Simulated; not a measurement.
# CaPd (Pm-3m): equation of state

How stiff is CaPd in PBE, and what volume does it want? The cell is scaled to several volumes.

All numbers are computed with an electronic-structure code; they aren't measurements. Logs are shortened: lines on timing, memory, paths and dates and some standing lists are left out, and cuts for length are marked.

### Step 1. The structure

The structure is cubic, space group Pm-3m (No. 221). Conventional cell: a = 3.506 Å, b = 3.506 Å, c = 3.506 Å, α = 90.00°, β = 90.00°, γ = 90.00°. Pd (site symmetry m-3m) is surrounded by 8 Ca at 3.04 Å. Ca (site symmetry m-3m) is surrounded by 8 Pd at 3.04 Å.

The cell comes from a database or a generator and needn't be the stable form of this composition.

### Step 2. Single point, PBE, 20.25 Å³/atom (volume scaled by 0.94)

The input, input.yaml:

```yaml
crystal:
  lattice:
    - [3.4341207977, 0.0, 0.0]
    - [0.0, 3.4341207977, 0.0]
    - [0.0, 0.0, 3.4341207977]
  atoms:
    - { symbol: Pd, position: [0.5, 0.5, 0.5] }
    - { symbol: Ca, position: [0.0, 0.0, 0.0] }
hamiltonian:
  xc: pbe
  pseudopotentials: { kind: paw }
kpoints:
  mp_grid: { grid: [8, 8, 8] }
scf:
  occupations: { method: fermi_dirac, width: 0.05 }
output:
  forces: true
  stress: true
  eigenvalues: true
  write_density: true
  write_potential: true
  elf: true
  volumetric_format: npy
```

Potentials or basis: built-in PAW.

Started as:

```bash
$ dft run input.yaml --threads 2 --pin off --max-ram 5120MiB --backend cpu --events-out ev --progress --plain --runs-dir out
```

Standard output:

```text
Warning: RAYON_NUM_THREADS=2 ignored (pool sized by the plan → 2); use --threads N
Engine: dft, aarch64-unknown-linux-gnu
Pseudopotentials: kind: paw
Pseudopotential: Pd, paw, valence charge 18, recommended cutoff 420 eV (normal), Pd.paw
Pseudopotential: Ca, paw, valence charge 10, recommended cutoff 420 eV (normal), Ca.paw
Functional definition: PBE
  parameter kappa = 0.804
  parameter beta = 0.06672455060314922
  exchange = pbe_x(kappa = kappa, mu = beta*pi^2/3)
  correlation = pbe_c(beta = beta)
Crystal: 2 atoms, lattice volume = 40.499 Å³
Basis set: ecut = 420 eV, 751 PW (Γ), exchange–correlation on 48×48×48 points (8 copies of the dense FFT grid, shifted against one another)
Bands: 18, of which v1, the nominal top of the filled ones, is band 14 counted from 1 (13 counted from 0)
Symmetry: 48 space group operations
Space group: Pm-3m (ITA 221), of the structure as read, at distance tolerance 3.4e-5 Å
k-points: 35 of 512
Non-local potential: Pd, projectors of the file, l = 0: 2, l = 1: 2, l = 2: 2, l = 3: 1
Non-local potential: Ca, projectors of the file, l = 0: 3, l = 1: 2, l = 2: 2
PAW form: soft (Blöchl's): semilocal exchange-correlation on the pseudo side does not see the compensation charge
PAW one-centre angular grid: Pd, 590 points (default); XC on 64 Gauss nodes
PAW one-centre angular grid: Ca, 110 points (default); XC on 64 Gauss nodes
Initial density: superposition of atomic densities (neutral atoms: chi_scale 0, normalization atom), corrected by the library's trained network
Initial wavefunctions: pseudopotential atomic-orbital guess
Functional: x = pbe(κ = 0.804, μ = 0.2195149727645171), c = pbe(β = 0.06672455060314922)
SCF iter   1: F=—  HF=-8790.959789 eV  |F-HF|=—  |Δ(HF+E_count)|=         —  Δρ=1.80e-3  dr2=1.63e-3  ethr=1.77e-3  ⟨swp⟩=6.4  Hψ=3386  notcnv=0
preconditioner: auto → none  [metal: Δε(μ)=0.073 eV  Ē_g=11.927 eV  σ=0.050 eV  W_gap=0.31  n_scr=6 (ndim 8)  ℏωp=24.8 eV  f_vac=0.000  D(μ)=1.51/eV (n_scr^D=18)  sad-step TF]
SCF iter   2: F=—  HF=-8790.960438 eV  |F-HF|=—  |Δ(HF+E_count)|=   6.49e-4  Δρ=1.54e-3  dr2=9.26e-4  ethr=5.81e-6  ⟨swp⟩=2.1  Hψ=1089  notcnv=0
SCF iter   3: F=—  HF=-8790.960328 eV  |F-HF|=—  |Δ(HF+E_count)|=   1.10e-4  Δρ=5.04e-4  dr2=5.53e-5  ethr=3.31e-6  ⟨swp⟩=2.3  Hψ=826  notcnv=0
SCF iter   4: F=—  HF=-8790.960343 eV  |F-HF|=—  |Δ(HF+E_count)|=   1.52e-5  Δρ=1.25e-4  dr2=3.23e-6  ethr=1.97e-7  ⟨swp⟩=2.1  Hψ=814  notcnv=0
SCF iter   5: F=—  HF=-8790.960345 eV  |F-HF|=—  |Δ(HF+E_count)|=   1.98e-6  Δρ=9.17e-5  dr2=5.31e-6  ethr=1.15e-8  ⟨swp⟩=2.3  Hψ=854  notcnv=0
SCF iter   6: F=—  HF=-8790.960345 eV  |F-HF|=—  |Δ(HF+E_count)|=   3.80e-7  Δρ=6.75e-5  dr2=3.05e-6  ethr=1.15e-8  ⟨swp⟩=1.0  Hψ=630  notcnv=0
SCF iter   7: F=—  HF=-8790.960345 eV  |F-HF|=—  |Δ(HF+E_count)|=   4.19e-7  Δρ=3.34e-5  dr2=7.59e-7  ethr=1.09e-8  ⟨swp⟩=1.0  Hψ=630  notcnv=0
SCF iter   8: F=-8790.960345 eV  HF=-8790.960345 eV  |F-HF|=4.43e-9  |Δ(HF+E_count)|=   1.30e-7  Δρ=2.87e-6  dr2=5.01e-9  ethr=3.57e-10  ⟨swp⟩=5.9  Hψ=3619  notcnv=0
SCF 1 converged in 8 iterations: F = -8790.960345 eV  dr2 = 5.01e-9
SCF converged after 8 iterations
Free energy (F): -8790.960345 eV
Harris-Foulkes:  -8790.960345 eV  (|F-HF|=4.43e-9)
Internal energy: -8790.948635 eV  (E = F + TS)
E sigma→0 (E₀):  -8790.954490 eV
Entropy (-TS):   -0.011710 eV (-5.855 meV/atom)
Fermi energy:    12.663173 eV
--- Per-component energies (eV) ---
  E_band       = -349.994471
  E_kinetic    = 798.491770
  E_local      = -3002.918495  (includes V_loc(G=0)·N_el)
  E_nonlocal   = 280.814083
  E_hartree    = 1177.744162
  E_xc         = -307.725736
  E_vxc        = -385.120203  (∫ρ·V_xc dr)
  E_paw        = -4609.900459  (= ΣΔE_a)
  E_vpaw       = -396.754322  (= ΣTr[D̂ρ^β])
  E_aug_tail   = 0.000195  (compensation charges beyond the density's cutoff)
  E_ewald      = -3127.454155
  E_smearing   = -0.011710  (= −TS)
  E_closure    = -0.000000  (closes the sum)
  Σ components = -8790.960345   (vs F -8790.960345, Δ=0.00e0)
--- Forces (eV/Å), atoms counted from 1 ---
  atom   1  Pd     0.00000000    -0.00000000    -0.00000000
  atom   2  Ca    -0.00000000     0.00000000    -0.00000000
  max |Σ_I F_I| component: 2.93e-29 eV/Å
--- Stress (GPa, compression-positive) ---
        6.288034      -0.000000       0.000000
       -0.000000       6.288034       0.000000
        0.000000       0.000000       6.288034
  P = ⅓ Tr σ = 6.2880 GPa (62.880 kbar)
--- Band table (eV; the first three rows and the last of 35) ---
  k-point 0: bands = ["-71.3152", "-37.0604", "-37.0604", "-37.0604", "-27.6525", "-8.5830", "-8.5830", "-8.5830", "7.3537", "9.1434", "9.1434", "10.6355", "10.6355", "10.6355", "15.8180", "15.8180", "18.7286", "18.7286"]
  k-point 1: bands = ["-71.3151", "-37.0630", "-37.0602", "-37.0602", "-27.6482", "-8.6309", "-8.5801", "-8.5801", "7.6065", "9.2063", "9.2706", "10.5961", "10.5961", "10.6582", "15.6999", "15.7500", "18.0366", "18.0366"]
  k-point 2: bands = ["-71.3148", "-37.0692", "-37.0598", "-37.0598", "-27.6377", "-8.7447", "-8.5732", "-8.5732", "8.2968", "9.3675", "9.6247", "10.5041", "10.5041", "10.7140", "15.1206", "15.4043", "17.1227", "17.1227"]
  k-point 34: bands = ["-71.3132", "-37.0743", "-37.0743", "-37.0743", "-27.5741", "-8.8163", "-8.8163", "-8.8163", "9.7987", "9.7987", "9.7987", "11.3033", "11.3033", "13.1032", "13.1032", "13.1032", "17.7270", "19.4076"]
```

Wall time 1.1 s (2 threads of Arm Neoverse V1, shared host); peak memory 0.3 GiB.

What came out:

```
Free energy            : -8790.9603 eV
Pressure               : 6.3 GPa
Band gap on the k mesh : none (metal or under the smearing width)
```

### Step 3. Single point, PBE, 20.68 Å³/atom (volume scaled by 0.96)

The input, input.yaml:

```yaml
crystal:
  lattice:
    - [3.4583055438, 0.0, 0.0]
    - [0.0, 3.4583055438, 0.0]
    - [0.0, 0.0, 3.4583055438]
  atoms:
    - { symbol: Pd, position: [0.5, 0.5, 0.5] }
    - { symbol: Ca, position: [0.0, 0.0, 0.0] }
hamiltonian:
  xc: pbe
  pseudopotentials: { kind: paw }
kpoints:
  mp_grid: { grid: [8, 8, 8] }
scf:
  occupations: { method: fermi_dirac, width: 0.05 }
output:
  forces: true
  stress: true
  eigenvalues: true
```

Potentials or basis: built-in PAW.

Started as:

```bash
$ dft run input.yaml --threads 2 --pin off --max-ram 5120MiB --backend cpu --events-out ev --progress --plain --runs-dir out
```

It took 0.88 s on 2 threads of Arm Neoverse V1, shared host; peak memory 0.29 GiB.

It converged, with:

- Free energy: -8790.9897 eV
- Pressure: 4.6 GPa
- Band gap on the k mesh: none (metal or under the smearing width)

### Step 4. Single point, PBE, 21.11 Å³/atom (volume scaled by 0.98)

Edit input.yaml of step 3 so:

```diff
@@ -2,5 +2,5 @@
   lattice:
-    - [3.4583055438, 0.0, 0.0]
-    - [0.0, 3.4583055438, 0.0]
-    - [0.0, 0.0, 3.4583055438]
+    - [3.4821566806, 0.0, 0.0]
+    - [0.0, 3.4821566806, 0.0]
+    - [0.0, 0.0, 3.4821566806]
   atoms:
```

Potentials or basis: built-in PAW.

Started as:

```bash
$ dft run input.yaml --threads 2 --pin off --max-ram 5120MiB --backend cpu --events-out ev --progress --plain --runs-dir out
```

Standard output:

```text
Warning: RAYON_NUM_THREADS=2 ignored (pool sized by the plan → 2); use --threads N
[... 9 set-up lines as earlier in the session ...]
Crystal: 2 atoms, lattice volume = 42.223 Å³
Basis set: ecut = 420 eV, 799 PW (Γ), exchange–correlation on 48×48×48 points (8 copies of the dense FFT grid, shifted against one another)
Bands: 18, of which v1, the nominal top of the filled ones, is band 14 counted from 1 (13 counted from 0)
[... 1 set-up line as earlier in the session ...]
[... 35 lines left out ...]
  E_vxc        = -384.342857  (∫ρ·V_xc dr)
  E_paw        = -4609.847470  (= ΣΔE_a)
  E_vpaw       = -396.656625  (= ΣTr[D̂ρ^β])
  E_aug_tail   = 0.000192  (compensation charges beyond the density's cutoff)
  E_ewald      = -3084.311346
  E_smearing   = -0.011227  (= −TS)
  E_closure    = -0.000000  (closes the sum)
  Σ components = -8791.010645   (vs F -8791.010645, Δ=0.00e0)
--- Forces (eV/Å), atoms counted from 1 ---
  atom   1  Pd     0.00000000    -0.00000000    -0.00000000
  atom   2  Ca    -0.00000000     0.00000000     0.00000000
  max |Σ_I F_I| component: 1.64e-29 eV/Å
--- Stress (GPa, compression-positive) ---
        3.172769      -0.000000       0.000000
       -0.000000       3.172769       0.000000
        0.000000       0.000000       3.172769
  P = ⅓ Tr σ = 3.1728 GPa (31.728 kbar)
--- Band table (eV; the first three rows and the last of 35) ---
  k-point 0: bands = ["-71.8681", "-37.6132", "-37.6132", "-37.6132", "-28.4008", "-9.3364", "-9.3364", "-9.3364", "6.8322", "8.6857", "8.6857", "10.0750", "10.0750", "10.0750", "15.1139", "15.1139", "17.9104", "17.9104"]
  k-point 1: bands = ["-71.8680", "-37.6153", "-37.6130", "-37.6130", "-28.3972", "-9.3777", "-9.3339", "-9.3339", "7.0746", "8.7448", "8.8028", "10.0369", "10.0369", "10.0961", "15.0074", "15.0359", "17.2525", "17.2525"]
  k-point 2: bands = ["-71.8678", "-37.6204", "-37.6126", "-37.6126", "-28.3886", "-9.4757", "-9.3277", "-9.3277", "7.7411", "8.8957", "9.1276", "9.9475", "9.9475", "10.1478", "14.3843", "14.7404", "16.3853", "16.3853"]
  k-point 34: bands = ["-71.8665", "-37.6247", "-37.6247", "-37.6247", "-28.3353", "-9.5387", "-9.5387", "-9.5387", "9.2616", "9.2616", "9.2616", "10.6995", "10.6995", "12.5222", "12.5222", "12.5222", "16.8396", "18.5626"]
```

Run time: 0.89 s. Hardware: 2 threads of Arm Neoverse V1, shared host; peak memory 0.29 GiB.

Results:

```yaml
Free_energy: -8791.0106 eV
Pressure: 3.2 GPa
Band_gap_on_the_k_mesh: none (metal or under the smearing width)
```

### Step 5. Single point, PBE, 21.54 Å³/atom

Edit input.yaml of step 4 so:

```diff
@@ -2,5 +2,5 @@
   lattice:
-    - [3.4821566806, 0.0, 0.0]
-    - [0.0, 3.4821566806, 0.0]
-    - [0.0, 0.0, 3.4821566806]
+    - [3.50568548, 0.0, 0.0]
+    - [0.0, 3.50568548, 0.0]
+    - [0.0, 0.0, 3.50568548]
   atoms:
```

Started as:

```bash
$ dft run input.yaml --threads 2 --pin off --max-ram 5120MiB --backend cpu --events-out ev --progress --plain --runs-dir out
```

Wall time 0.87 s (2 threads of Arm Neoverse V1, shared host); peak memory 0.29 GiB.

Results (log left out):

```
Free energy            : -8791.0241 eV
Pressure               : 1.8 GPa
Band gap on the k mesh : none (metal or under the smearing width)
```

### Step 6. Single point, PBE, 21.97 Å³/atom (volume scaled by 1.02)

Edit input.yaml of step 5 so:

```diff
@@ -2,5 +2,5 @@
   lattice:
-    - [3.50568548, 0.0, 0.0]
-    - [0.0, 3.50568548, 0.0]
-    - [0.0, 0.0, 3.50568548]
+    - [3.5289026167, 0.0, 0.0]
+    - [0.0, 3.5289026167, 0.0]
+    - [0.0, 0.0, 3.5289026167]
   atoms:
```

Potentials or basis: built-in PAW.

Started as:

```bash
$ dft run input.yaml --threads 2 --pin off --max-ram 5120MiB --backend cpu --events-out ev --progress --plain --runs-dir out
```

It took 0.88 s on 2 threads of Arm Neoverse V1, shared host; peak memory 0.29 GiB.

It converged, with:

```yaml
Free_energy: -8791.0307 eV
Pressure: 0.6 GPa
Band_gap_on_the_k_mesh: none (metal or under the smearing width)
```

### Step 7. Single point, PBE, 22.40 Å³/atom (volume scaled by 1.04)

Edit input.yaml of step 6 so:

```diff
@@ -2,5 +2,5 @@
   lattice:
-    - [3.5289026167, 0.0, 0.0]
-    - [0.0, 3.5289026167, 0.0]
-    - [0.0, 0.0, 3.5289026167]
+    - [3.5518182109, 0.0, 0.0]
+    - [0.0, 3.5518182109, 0.0]
+    - [0.0, 0.0, 3.5518182109]
   atoms:
```

Started as:

```bash
$ dft run input.yaml --threads 2 --pin off --max-ram 5120MiB --backend cpu --events-out ev --progress --plain --runs-dir out
```

Wall time 0.88 s (2 threads of Arm Neoverse V1, shared host); peak memory 0.3 GiB.

Results (log left out):

```
Free energy            : -8791.0312 eV
Pressure               : -0.4 GPa
Band gap on the k mesh : none (metal or under the smearing width)
```

### Step 8. Single point, PBE, 22.83 Å³/atom (volume scaled by 1.06)

Edit input.yaml of step 7 so:

```diff
@@ -2,5 +2,5 @@
   lattice:
-    - [3.5518182109, 0.0, 0.0]
-    - [0.0, 3.5518182109, 0.0]
-    - [0.0, 0.0, 3.5518182109]
+    - [3.5744418668, 0.0, 0.0]
+    - [0.0, 3.5744418668, 0.0]
+    - [0.0, 0.0, 3.5744418668]
   atoms:
```

Started as:

```bash
$ dft run input.yaml --threads 2 --pin off --max-ram 5120MiB --backend cpu --events-out ev --progress --plain --runs-dir out
```

Wall time 0.85 s (2 threads of Arm Neoverse V1, shared host); peak memory 0.3 GiB.

It converged, with:

* Free energy: -8791.0261 eV
* Pressure: -1.4 GPa
* Band gap on the k mesh: none (metal or under the smearing width)

### Step 9. Equation of state, PBE

Potentials or basis: built-in PAW.

This step only gathers the single runs of the series.

Results:

```
Equilibrium volume                      : 22.22 Å³/atom
Bulk modulus                            : 55 GPa
Pressure derivative of the bulk modulus : 4.3
```

Energy against volume, from the lowest point:
| volume (Å³/atom) | energy (meV/atom) |
| --- | --- |
| 20.250 | 35.41 |
| 20.680 | 20.75 |
| 21.111 | 10.26 |
| 21.542 | 3.55 |
| 21.973 | 0.24 |
| 22.404 | 0.00 |
| 22.835 | 2.53 |
